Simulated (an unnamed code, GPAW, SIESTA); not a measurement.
## One calculation of TiRh3, 3 ways

```xyz
4
Lattice="3.8220 0.0000 0.0000 0.0000 3.8220 0.0000 0.0000 0.0000 3.8220" Properties=species:S:1:pos:R:3 pbc="T T T"
Rh    1.9110    1.9110    0.0000
Rh    1.9110    0.0000    1.9110
Rh    0.0000    1.9110    1.9110
Ti    0.0000    0.0000    0.0000
```

Alike in all runs: task single point; functional PBEsol; k mesh 7 × 7 × 7; occupations fermi-dirac, width 0.05 eV; no spin polarisation; no spin-orbit coupling. Pressure is positive in compression and, in plane waves, holds the error of the finite cutoff.

```json
{"program and potentials": "SIESTA, files PseudoDojo sr-pbesol-0.4.1-standard, DZP (energy shift 0.003 Ry; two zetas on semicore shells)", "plane-wave cutoff (eV)": "-", "notes": "atomic basis; 15.75 valence electrons an atom on average", "pressure (GPa)": "-1.67"}
{"program and potentials": "unnamed code, all-electron LAPW, scalar-relativistic", "plane-wave cutoff (eV)": "-", "notes": "-", "pressure (GPa)": "-4.27"}
{"program and potentials": "GPAW, PAW data sets generated for this functional", "plane-wave cutoff (eV)": "600", "notes": "14.25 valence electrons an atom on average", "pressure (GPa)": "-2.76"}
```

The pressure spans -4.27 (unnamed code, all-electron LAPW, scalar-relativistic) to -1.67 GPa (SIESTA, files PseudoDojo sr-pbesol-0.4.1-standard, DZP (energy shift 0.003 Ry; two zetas on semicore shells)), with all-electron results at -4.27. Rows in atomic bases carry the error of their basis and grid, which can be large.

Differences between rows come from potentials, basis sets and numerical settings, since the functional is the same but for its coding. Runs on potential files found faulty are left out.

All three calculations give a negative pressure, so the TiRh3 cell is slightly expanded relative to its PBEsol equilibrium and would contract on relaxation. The sign is common to all three, but the size of the contraction is less certain, as the pressure runs from -1.67 GPa in SIESTA to -4.27 GPa in the all-electron calculation. The number of explicit valence electrons alone doesn't account for this spread: SIESTA treats more of them than GPAW, yet lies further from the all-electron value.

In this ordered Cu3Au-type structure, each Ti atom is surrounded by Rh. Hybridisation between the d states of the early and late transition metals fills mainly bonding states and gives strong, stiff bonds. Pressures of a few gigapascals therefore probably correspond to only a small change in lattice parameter, and the disagreement between the methods looks much milder in length than in pressure. A single volume gives neither the bulk modulus nor the energy of this ordering relative to competing Ti-Rh phases.

Wall times with 4 atoms in the input: PBEsol single point in the unnamed code, 18 s on 2 threads of Arm Neoverse V1. The hosts were shared, and the unnamed code was a development build.
